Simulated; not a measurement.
# Sensitivity of the gradients in RbPH₂O₄ to the input

Cell: a computed structure from the Materials Project (it need not be an observed phase), atoms as given.

```cif
data_RbPH2O4
_symmetry_space_group_name_H-M 'P2_1/m'
_symmetry_Int_Tables_number 11
_cell_length_a 4.9017
_cell_length_b 6.2169
_cell_length_c 7.5463
_cell_angle_alpha 90.000
_cell_angle_beta 108.141
_cell_angle_gamma 90.000
loop_
_atom_site_label
_atom_site_type_symbol
_atom_site_symmetry_multiplicity
_atom_site_Wyckoff_symbol
_atom_site_fract_x
_atom_site_fract_y
_atom_site_fract_z
Rb Rb 2 e 0.7908 0.7500 0.7428
H3 H 2 e 0.8213 0.2500 0.6188
H5 H 2 b 0.5000 0.0000 0.0000
P P 2 e 0.2963 0.2500 0.7525
O9 O 2 e 0.0053 0.2500 0.5829
O11 O 2 e 0.5377 0.2500 0.6662
O13 O 4 f 0.2907 0.0448 0.8703
```

One atom of each set is listed.

Reference run. The numbers come from a DFT calculation (PBE, plane waves and PAW, scalar-relativistic, 420 eV cutoff, Γ-centred 5×4×3 k-points, Fermi–Dirac smearing 0.02 eV).

Question: The input is changed as follows: `hamiltonian.xc`: pbe → pbesol; `scf.occupations.method`: fermi_dirac → methfessel_paxton; `scf.occupations.width`: 0.02 → 0.05. What happens to V_zz (10²¹ V/m²) and η?

Answer: 

| site | V_zz reference | η reference | V_zz changed | η changed |
| --- | --- | --- | --- | --- |
| Rb | 1.04 | 0.49 | 1.06 | 0.35 |
| H3 | 2.36 | 0.11 | 2.42 | 0.10 |
| H5 | 0.49 | 0.38 | 0.56 | 0.33 |
| P | 2.21 | 0.95 | 2.18 | 0.95 |
| O9 | 11.60 | 0.83 | 11.30 | 0.83 |
| O11 | 9.50 | 0.10 | 9.27 | 0.11 |
| O13 | 9.50 | 0.61 | 9.25 | 0.61 |

The largest change of V_zz is on O9, from 11.60 to 11.30. In per cent, |V_zz| changes by +1 on Rb, +2 on H, -1 on P, -3 to -2 on O (all sites that start above 0.5). SCF iterations: 7 and 8.

On the reference run: Without spin–orbit coupling (the program notes it for Rb) the gradients can shift by some per cent, and by up to a factor of two, as the program warns.

Of two timed runs behind this (inputs of 16 atoms), the shorter took 12 s of wall time and the longer 13 s, on one thread of Intel Xeon 6975P-C (Granite Rapids). Launch command: `dft run input.yaml --threads 1 --pin off --max-ram 2560MiB --backend cpu --events-out ev --progress --plain --runs-dir out`. The hosts were shared, so the times are rough. The program was a development build.
